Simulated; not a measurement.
**RbBH₄: input, output and frames of a trajectory**

These are results of DFT PBEsol, scalar-relativistic, plane waves, PAW, not measurements. Cutoff 420 eV, shifted (0.5, 0.5, 0.5 steps) 2×2×2 k-points, Fermi–Dirac smearing of 0.1 eV. The mesh is coarse. No spin polarisation.

18 atoms, starting at 1.04 times the perfect crystal's volume (space group F-43m, the cell as given, not relaxed at this level); Nosé–Hoover thermostat at 1200 K, fixed cell; 108 steps of 1 fs. The run is short and not equilibrated. The time step is on the long side.

The calculation finished and met its thresholds.

The run took 2.3 min on 4 threads of Arm Neoverse N1, with other jobs on the host, peak memory 0.54 GiB.

Command:
```bash
dft run input.yaml --threads 4 --pin off --max-ram 5120MiB --backend cpu --events-out ev --progress --plain --runs-dir out
```

Input:
```yaml
crystal:
  lattice:
    - [0.0, 3.4986828025, -3.4986828025]
    - [6.9973656051, 0.0, 0.0]
    - [-3.4986828025, -6.9973656051, -3.4986828025]
  atoms:
    - { symbol: Rb, position: [0.3333333333, 0.3333333333, 0.6666666667] }
    - { symbol: Rb, position: [0.6666666667, 0.6666666667, 0.3333333333] }
    - { symbol: Rb, position: [0.0, 0.0, 0.0] }
    - { symbol: B, position: [0.0, 0.5, 0.0] }
    - { symbol: B, position: [0.3333333333, 0.8333333333, 0.6666666667] }
    - { symbol: B, position: [0.6666666667, 0.1666666667, 0.3333333333] }
    - { symbol: H, position: [0.9317232, 0.5341384, 0.8634464] }
    - { symbol: H, position: [0.2650565333, 0.8674717333, 0.5301130667] }
    - { symbol: H, position: [0.5983898667, 0.2008050667, 0.1967797333] }
    - { symbol: H, position: [0.0682768, 0.670692, 0.1365536] }
    - { symbol: H, position: [0.4016101333, 0.0040253333, 0.8032202667] }
    - { symbol: H, position: [0.7349434667, 0.3373586667, 0.4698869333] }
    - { symbol: H, position: [0.7951696, 0.3975848, 1.0] }
    - { symbol: H, position: [0.1285029333, 0.7309181333, 0.6666666667] }
    - { symbol: H, position: [0.4618362667, 0.0642514667, 0.3333333333] }
    - { symbol: H, position: [0.2048304, 0.3975848, 1.0] }
    - { symbol: H, position: [0.5381637333, 0.7309181333, 0.6666666667] }
    - { symbol: H, position: [0.8714970667, 0.0642514667, 0.3333333333] }
basis:
  ecutwfc: 420
kpoints:
  mp_grid: { grid: [2, 2, 2], shift: [0.5, 0.5, 0.5] }
hamiltonian:
  xc: pbesol
scf:
  occupations: { method: fermi_dirac, width: 0.1034 }
  lower_state_search: "off"
  convergence: { dr2_threshold: 1.0e-07 }
output:
  forces: true
  stress: true
md:
  timestep: 1.0
  n_steps: 108
  ensemble: nvt_nose_hoover
  temperature: 1200.0
  initial_velocities: maxwell_boltzmann
  seed: 9542
```

Output (its end):
```
...
Free energy (F): -10302.166675 eV
Harris-Foulkes:  -10302.166675 eV  (|F-HF|=9.53e-9)
Internal energy: -10302.166675 eV  (E = F + TS)
E sigma→0 (E₀):  -10302.166675 eV
Fermi energy:    2.371908 eV
--- Per-component energies (eV) ---
  E_band       = -373.803791
  E_kinetic    = 887.272609
  E_local      = -2208.821619  (includes V_loc(G=0)·N_el)
  E_nonlocal   = 576.452700
  E_hartree    = 580.896220
  E_xc         = -589.417006
  E_vxc        = -660.410208  (∫ρ·V_xc dr)
  E_paw        = -7940.167570  (= ΣΔE_a)
  E_vpaw       = -130.074109  (= ΣTr[D̂ρ^β])
  E_aug_tail   = -0.015065  (compensation charges beyond the density's cutoff)
  E_ewald      = -1608.782088
  E_core_change = 0.415145  (= ΣΔE_core)
  E_smearing   = -0.000000  (= −TS)
  E_closure    = -0.000000  (closes the sum)
  Σ components = -10302.166675   (vs F -10302.166675, Δ=0.00e0)
--- Forces (eV/Å), atoms counted from 1 ---
  atom   1  Rb    -0.33316496    -0.11967529     0.00582985
  atom   2  Rb     0.33242498    -0.25854291     0.80733240
  atom   3  Rb    -0.45241147     0.04371542     0.02077231
  atom   4  B      0.56636322     0.81062836     1.20162616
  atom   5  B      2.42478734     0.46833179    -0.18501192
  atom   6  B      0.97809554     0.35582723     0.02357478
  atom   7  H     -0.52926381    -0.50697910    -0.26948049
  atom   8  H     -0.56843117    -0.25906268     0.18838022
  atom   9  H     -0.12428591    -0.18330682     0.22082752
  atom  10  H      0.32066496     0.14930366    -0.39806370
  atom  11  H     -1.25139052    -1.36498914    -0.53823072
  atom  12  H      0.22470126    -0.23230736    -0.02665884
  atom  13  H      0.05596742     1.04070742     0.14909231
  atom  14  H     -0.64094683     0.95244596     0.40502018
  atom  15  H     -0.45910456     0.25368595    -0.35513001
  atom  16  H     -0.22928011    -1.12797551    -0.81017330
  atom  17  H      0.01668060     0.30795077    -0.56714942
  atom  18  H     -0.33139476    -0.32978401     0.12744043
  max |Σ_I F_I| component: 2.63e-5 eV/Å
--- Stress (GPa, compression-positive) ---
       -0.570108      -0.077495      -0.310831
       -0.077495      -2.846504      -1.110482
       -0.310831      -1.110481       1.457768
  P = ⅓ Tr σ = -0.6529 GPa (-6.529 kbar)
--- MD trajectory: 108 steps, t = 0.0 → 108.0 fs ---
  final state: T = 918.9 K   F+E_penalty+E_count = -10302.16667470 eV   E_kin = 2.019129 eV
  conserved energy: peak-to-peak 3.259e-2 eV (1.811e-3 eV/atom) over 108.0 fs
```

Frames along the run (Å, eV/Å; dE is the potential energy from the first frame):

```xyz
18
Lattice="0.000 3.499 -3.499 6.997 0.000 0.000 -3.499 -6.997 -3.499" Properties=species:S:1:pos:R:3:forces:R:3 pbc="T T T" time_fs=0.00 dE_eV=0.0000 T_K=1200
Rb    0.000   -3.499   -3.499    0.002    0.000    0.000
Rb    3.499    0.000   -3.499    0.002    0.000    0.000
Rb    0.000    0.000    0.000    0.002    0.000    0.000
B     3.499    0.000    0.000    0.019    0.000    0.000
B     3.499   -3.499   -3.499    0.019    0.000    0.000
B     0.000    0.000   -3.499    0.019    0.000    0.000
H     0.717   -2.782   -6.281   -0.054   -0.054   -0.054
H     4.215   -2.782   -2.782   -0.054   -0.054   -0.054
H     0.717    0.717   -2.782   -0.054   -0.054   -0.054
H     4.215   -0.717   -0.717   -0.054    0.054    0.054
H    -2.782   -4.215   -4.215   -0.054    0.054    0.054
H     0.717   -0.717   -4.215   -0.054    0.054    0.054
H    -0.717   -4.215   -6.281    0.044    0.048   -0.048
H     2.782   -4.215   -2.782    0.044    0.048   -0.048
H    -0.717   -0.717   -2.782    0.044    0.048   -0.048
H    -0.717   -6.281   -4.215    0.044   -0.048    0.048
H     2.782   -2.782   -4.215    0.044   -0.048    0.048
H    -0.717    0.717   -4.215    0.044   -0.048    0.048
18
Lattice="0.000 3.499 -3.499 6.997 0.000 0.000 -3.499 -6.997 -3.499" Properties=species:S:1:pos:R:3:forces:R:3 pbc="T T T" time_fs=10.00 dE_eV=1.1588 T_K=685
Rb   -0.001   -3.504   -3.477    0.290    0.138   -0.025
Rb    3.480   -0.001   -3.556    0.037    0.202   -0.046
Rb    0.016   -0.036    0.012    0.158    0.251   -0.046
B     3.517    0.059   -0.010   -0.508   -0.082    2.158
B     3.484   -3.426   -3.496    2.260   -0.332   -1.039
B     0.022    0.132   -3.374    0.352   -1.788   -1.146
H     0.922   -2.835   -6.382   -0.310   -0.099   -0.206
H     3.828   -2.506   -2.795    0.297    0.765   -0.090
H     0.986    0.459   -2.666   -0.413    0.015   -0.098
H     3.965   -0.552   -0.933    0.217   -0.823   -0.229
H    -2.391   -3.994   -3.986   -1.578    0.462    0.580
H     0.468   -0.704   -4.412   -0.518    1.587    1.279
H    -0.752   -4.011   -6.080    1.082   -0.141   -1.068
H     3.001   -4.088   -2.668   -0.893   -1.377    0.563
H    -0.771   -0.643   -2.853    0.166   -0.345    0.652
H    -0.799   -6.183   -3.906   -0.499    1.027   -0.660
H     2.799   -3.162   -4.456   -0.433    0.272    0.022
H    -0.771    1.020   -3.635    0.294    0.268   -0.603
18
Lattice="0.000 3.499 -3.499 6.997 0.000 0.000 -3.499 -6.997 -3.499" Properties=species:S:1:pos:R:3:forces:R:3 pbc="T T T" time_fs=20.00 dE_eV=1.4526 T_K=554
Rb    0.001   -3.507   -3.455    0.543    0.359   -0.150
Rb    3.463    0.001   -3.614    0.166    0.800   -0.117
Rb    0.034   -0.069    0.024    0.413    0.856   -0.077
B     3.498    0.142    0.022   -0.466    0.486   -1.130
B     3.516   -3.351   -3.476   -1.880   -1.699    0.014
B     0.008    0.183   -3.264   -0.156   -0.083    1.244
H     1.048   -2.866   -6.573    0.006    0.016    0.021
H     3.469   -2.197   -3.076    0.107   -0.838    0.587
H     1.030    0.273   -2.582    0.164    0.283   -0.284
H     3.674   -0.649   -0.951    0.165    0.701    0.059
H    -2.384   -3.819   -3.688   -0.057    0.160   -0.406
H     0.201   -0.089   -4.399    0.388   -0.838   -0.694
H    -0.402   -4.196   -6.198   -0.562    0.201    0.695
H     2.961   -4.340   -2.726    0.519    1.479   -0.344
H    -0.633   -0.644   -2.561   -0.236    0.240   -0.727
H    -0.797   -5.830   -3.810    0.575   -1.691    0.422
H     2.687   -3.427   -4.455    0.839    0.146    0.378
H    -0.515    1.275   -3.384   -0.527   -0.578    0.508
18
Lattice="0.000 3.499 -3.499 6.997 0.000 0.000 -3.499 -6.997 -3.499" Properties=species:S:1:pos:R:3:forces:R:3 pbc="T T T" time_fs=29.00 dE_eV=0.9799 T_K=774
Rb    0.007   -3.508   -3.437    0.476    0.193   -0.135
Rb    3.448    0.009   -3.667    0.333    0.648   -0.047
Rb    0.054   -0.092    0.033    0.388    0.611   -0.273
B     3.486    0.193    0.031   -0.253   -0.711   -0.504
B     3.473   -3.363   -3.463   -2.304    0.952    0.712
B     0.001    0.209   -3.139   -0.668    0.418    0.418
H     1.101   -2.889   -6.732    0.057    0.479    0.138
H     3.223   -2.233   -2.933    0.301   -0.867   -0.407
H     1.123    0.295   -2.662   -0.138   -0.012    0.365
H     3.541   -0.465   -1.024    0.043    0.021    0.172
H    -2.434   -3.587   -3.693    1.919   -0.259   -0.197
H     0.135    0.083   -4.330   -0.084   -0.200   -0.464
H    -0.320   -4.111   -6.088   -0.195   -0.002    0.120
H     2.999   -4.122   -2.643   -0.043   -0.611    0.108
H    -0.713   -0.661   -2.617    0.316   -0.216   -0.193
H    -0.883   -5.953   -3.641    0.075    0.040    0.184
H     2.859   -3.546   -4.498   -0.383    0.208   -0.041
H    -0.645    1.257   -2.919    0.160   -0.692    0.044
18
Lattice="0.000 3.499 -3.499 6.997 0.000 0.000 -3.499 -6.997 -3.499" Properties=species:S:1:pos:R:3:forces:R:3 pbc="T T T" time_fs=39.00 dE_eV=1.2668 T_K=669
Rb    0.021   -3.506   -3.419    0.528    0.055   -0.100
Rb    3.435    0.025   -3.728    0.256    0.284    0.147
Rb    0.081   -0.112    0.041    0.080    0.052   -0.011
B     3.465    0.206    0.025    0.742   -0.274    1.944
B     3.364   -3.393   -3.432    1.922    0.664   -0.100
B    -0.042    0.234   -2.981    0.236   -1.184   -2.083
H     1.030   -2.637   -6.824   -0.368   -0.396    0.101
H     3.069   -2.395   -2.840   -0.374    0.724    0.174
H     1.106    0.309   -2.529   -0.273   -0.049   -0.080
H     3.445   -0.326   -1.032   -0.011   -0.815   -0.586
H    -2.364   -3.299   -3.660   -1.250   -0.204    0.227
H    -0.016    0.195   -4.368   -0.064    0.685    2.042
H    -0.352   -3.982   -5.902    0.653    0.001   -1.278
H     3.089   -4.243   -2.667   -0.131   -1.236    0.432
H    -0.569   -0.862   -2.798    0.244   -0.279    0.328
H    -0.916   -6.034   -3.406   -1.127    1.246   -0.246
H     2.828   -3.515   -4.472   -0.723   -0.050   -0.730
H    -0.788    0.970   -2.401   -0.342    0.776   -0.183
18
Lattice="0.000 3.499 -3.499 6.997 0.000 0.000 -3.499 -6.997 -3.499" Properties=species:S:1:pos:R:3:forces:R:3 pbc="T T T" time_fs=49.00 dE_eV=1.2956 T_K=684
Rb    0.040   -3.503   -3.401    0.159   -0.084   -0.094
Rb    3.425    0.044   -3.787    0.156    0.059    0.360
Rb    0.109   -0.131    0.049   -0.087   -0.255    0.376
B     3.423    0.244    0.060   -1.050    0.563   -0.089
B     3.258   -3.411   -3.383    0.925   -0.899   -0.770
B    -0.117    0.187   -2.864    0.336    0.478   -0.135
H     0.915   -2.530   -6.838    0.180   -0.372   -0.159
H     2.735   -2.496   -2.754   -0.018   -0.260    0.596
H     0.995    0.351   -2.358    0.127    0.441   -0.225
H     3.338   -0.456   -0.975    0.071    0.622   -0.076
H    -2.466   -3.062   -3.596   -1.685   -0.336    0.022
H    -0.200    0.800   -3.955    0.199   -0.843   -0.149
H    -0.067   -4.173   -6.107   -0.193    0.365    0.429
H     3.254   -4.672   -2.923   -0.175    1.954   -0.084
H    -0.181   -1.054   -2.789   -0.623    0.491   -0.312
H    -1.096   -5.863   -3.344    1.072   -1.448    0.001
H     2.533   -3.436   -4.416    0.727   -0.036    0.181
H    -0.913    0.847   -2.189   -0.122   -0.438    0.129
18
Lattice="0.000 3.499 -3.499 6.997 0.000 0.000 -3.499 -6.997 -3.499" Properties=species:S:1:pos:R:3:forces:R:3 pbc="T T T" time_fs=59.00 dE_eV=1.4154 T_K=661
Rb    0.060   -3.502   -3.384   -0.290   -0.289   -0.155
Rb    3.416    0.065   -3.843    0.313   -0.023    0.840
Rb    0.136   -0.153    0.062   -0.203   -0.384    0.594
B     3.376    0.266    0.099   -0.770   -0.056   -1.401
B     3.142   -3.413   -3.368   -1.971   -1.408    0.477
B    -0.167    0.187   -2.752   -0.575   -0.840    1.152
H     0.936   -2.665   -6.937    0.201    0.836    0.058
H     2.435   -2.924   -2.417    0.428    0.224   -1.176
H     0.898    0.656   -2.360    0.107   -0.345    0.383
H     3.281   -0.271   -1.053   -0.119    0.098    0.577
H    -2.881   -2.845   -3.615    1.680    0.895    0.170
H    -0.294    0.768   -3.730   -0.625    0.741   -2.128
H     0.061   -4.086   -6.104   -0.191   -0.988    0.837
H     3.325   -4.622   -2.946   -0.003    1.022   -0.534
H    -0.200   -1.051   -2.967    0.273    0.662    0.199
H    -1.208   -6.100   -3.209    1.165    0.083    0.130
H     2.526   -3.368   -4.465   -0.039   -0.238    0.632
H    -1.141    0.459   -1.978    0.621    0.012   -0.653
18
Lattice="0.000 3.499 -3.499 6.997 0.000 0.000 -3.499 -6.997 -3.499" Properties=species:S:1:pos:R:3:forces:R:3 pbc="T T T" time_fs=69.00 dE_eV=1.6434 T_K=594
Rb    0.078   -3.503   -3.368   -0.957   -0.102   -0.187
Rb    3.411    0.087   -3.892    0.242    0.097    0.615
Rb    0.163   -0.178    0.082   -0.088   -0.119    0.683
B     3.354    0.245    0.107    1.802   -0.749    1.065
B     3.009   -3.416   -3.370   -0.052    2.902    0.373
B    -0.238    0.212   -2.684   -0.586   -0.033   -2.957
H     0.843   -2.480   -6.963    0.077   -0.747    0.113
H     2.218   -3.010   -2.500    0.372   -0.048   -0.217
H     0.765    0.770   -2.228   -0.287    0.100   -0.355
H     3.105   -0.141   -0.998   -0.340   -0.427   -0.456
H    -3.058   -2.564   -3.360   -0.190   -0.288   -0.153
H    -0.652    0.587   -3.984    0.643    0.126    1.756
H    -0.030   -4.171   -5.957    0.184    0.508   -1.169
H     3.447   -4.413   -3.097    0.934   -2.356    0.735
H    -0.017   -0.929   -3.038    0.459   -0.394    0.371
H    -0.931   -6.050   -2.928   -1.678    1.123    0.506
H     2.426   -3.451   -4.396   -0.257    0.060   -0.924
H    -1.228    0.168   -2.003   -0.278    0.346    0.202
18
Lattice="0.000 3.499 -3.499 6.997 0.000 0.000 -3.499 -6.997 -3.499" Properties=species:S:1:pos:R:3:forces:R:3 pbc="T T T" time_fs=79.00 dE_eV=1.5202 T_K=684
Rb    0.085   -3.505   -3.354   -1.456   -0.148   -0.415
Rb    3.408    0.110   -3.935    0.138    0.173    0.508
Rb    0.189   -0.207    0.109   -0.090    0.153    0.267
B     3.350    0.246    0.157   -0.211    0.157    0.895
B     2.913   -3.372   -3.379    3.240    0.575   -0.129
B    -0.346    0.187   -2.759    0.684    0.666   -0.364
H     0.947   -2.645   -6.958   -0.474   -0.425   -0.263
H     2.134   -3.052   -2.578   -0.532   -0.028    1.028
H     0.476    0.980   -2.268   -0.215    0.096    0.014
H     2.764   -0.133   -0.871    0.294    0.411   -0.119
H    -3.203   -2.339   -3.153   -0.827   -1.349   -0.743
H    -0.801    0.754   -3.793    0.487   -0.701   -0.055
H     0.036   -4.347   -6.206   -0.115    0.757    0.040
H     3.619   -4.415   -3.131   -0.714    0.696    0.067
H     0.390   -0.826   -2.774   -0.568   -0.002   -0.505
H    -0.928   -5.902   -2.690    0.548   -1.046   -0.402
H     2.421   -3.468   -4.485    0.119    0.299   -0.134
H    -1.291    0.119   -2.018   -0.310   -0.283    0.309
18
Lattice="0.000 3.499 -3.499 6.997 0.000 0.000 -3.499 -6.997 -3.499" Properties=species:S:1:pos:R:3:forces:R:3 pbc="T T T" time_fs=88.00 dE_eV=1.7447 T_K=622
Rb    0.078   -3.509   -3.345   -1.303   -0.228   -0.440
Rb    3.407    0.133   -3.970    0.291    0.155    0.843
Rb    0.212   -0.231    0.137   -0.123    0.498   -0.174
B     3.345    0.240    0.222   -1.862    0.303   -0.545
B     2.925   -3.289   -3.380   -0.318   -2.930    0.107
B    -0.418    0.188   -2.824    0.223   -0.410    1.230
H     0.936   -2.966   -7.123    0.732    1.146   -0.046
H     2.131   -3.240   -2.430    0.228    0.470   -0.783
H     0.052    1.189   -2.315    0.344   -0.277    0.466
H     2.620    0.119   -0.820    0.508   -0.082    0.399
H    -3.352   -2.427   -3.376    1.860    1.931    0.506
H    -0.736    0.602   -3.907   -0.350   -0.259   -0.782
H     0.054   -4.296   -6.275   -0.146   -1.485    0.617
H     3.567   -4.398   -3.008   -0.446    1.072   -0.793
H     0.477   -0.715   -2.794   -0.464    0.390   -0.240
H    -0.907   -6.119   -2.462    0.866    0.143   -0.347
H     2.516   -3.296   -4.568   -0.348   -0.345    0.854
H    -1.363   -0.088   -2.020    0.307   -0.092   -0.871
18
Lattice="0.000 3.499 -3.499 6.997 0.000 0.000 -3.499 -6.997 -3.499" Properties=species:S:1:pos:R:3:forces:R:3 pbc="T T T" time_fs=98.00 dE_eV=1.8335 T_K=631
Rb    0.056   -3.516   -3.339   -1.014   -0.207   -0.298
Rb    3.408    0.162   -4.001    0.249   -0.003    0.728
Rb    0.237   -0.254    0.168   -0.287    0.418   -0.142
B     3.312    0.200    0.282    1.779   -1.202   -0.546
B     3.014   -3.238   -3.388   -1.686    2.474    0.054
B    -0.487    0.197   -2.864   -0.813   -0.951   -1.825
H     0.905   -2.779   -7.136   -0.289   -0.737    0.471
H     2.129   -3.062   -2.487    1.048    0.088   -0.526
H    -0.273    1.197   -2.154   -0.266   -0.469   -0.633
H     2.648    0.309   -0.712   -0.647   -0.077   -0.338
H    -3.143   -2.332   -3.332   -0.169   -0.077   -0.073
H    -0.755    0.145   -4.253    0.241    1.026    1.897
H    -0.128   -4.529   -6.240    0.098    1.273   -0.589
H     3.545   -4.210   -3.244    1.272   -2.593    0.501
H     0.454   -0.551   -2.947    0.759   -0.317    0.460
H    -0.502   -6.116   -2.325   -0.861    0.950    1.024
H     2.331   -3.282   -4.397    0.340    0.236   -0.422
H    -1.444   -0.477   -2.452    0.246    0.168    0.256
18
Lattice="0.000 3.499 -3.499 6.997 0.000 0.000 -3.499 -6.997 -3.499" Properties=species:S:1:pos:R:3:forces:R:3 pbc="T T T" time_fs=108.00 dE_eV=1.2924 T_K=919
Rb    0.022   -3.526   -3.336   -0.333   -0.120    0.006
Rb    3.413    0.191   -4.025    0.332   -0.259    0.807
Rb    0.259   -0.274    0.199   -0.452    0.044    0.021
B     3.320    0.178    0.329    0.566    0.811    1.202
B     3.099   -3.168   -3.426    2.425    0.468   -0.185
B    -0.568    0.083   -2.971    0.978    0.356    0.024
H     0.991   -2.927   -6.932   -0.529   -0.507   -0.269
H     2.404   -2.755   -2.541   -0.568   -0.259    0.188
H    -0.729    1.056   -2.233   -0.124   -0.183    0.221
H     2.496    0.439   -0.531    0.321    0.149   -0.398
H    -2.865   -2.260   -3.300   -1.251   -1.365   -0.538
H    -0.766    0.527   -4.117    0.225   -0.232   -0.027
H    -0.255   -4.556   -6.354    0.056    1.041    0.149
H     3.640   -4.346   -3.372   -0.641    0.952    0.405
H     0.613   -0.359   -2.771   -0.459    0.254   -0.355
H    -0.417   -5.971   -2.170   -0.229   -1.128   -0.810
H     2.460   -3.106   -4.443    0.017    0.308   -0.567
H    -1.344   -0.797   -2.704   -0.331   -0.330    0.127
```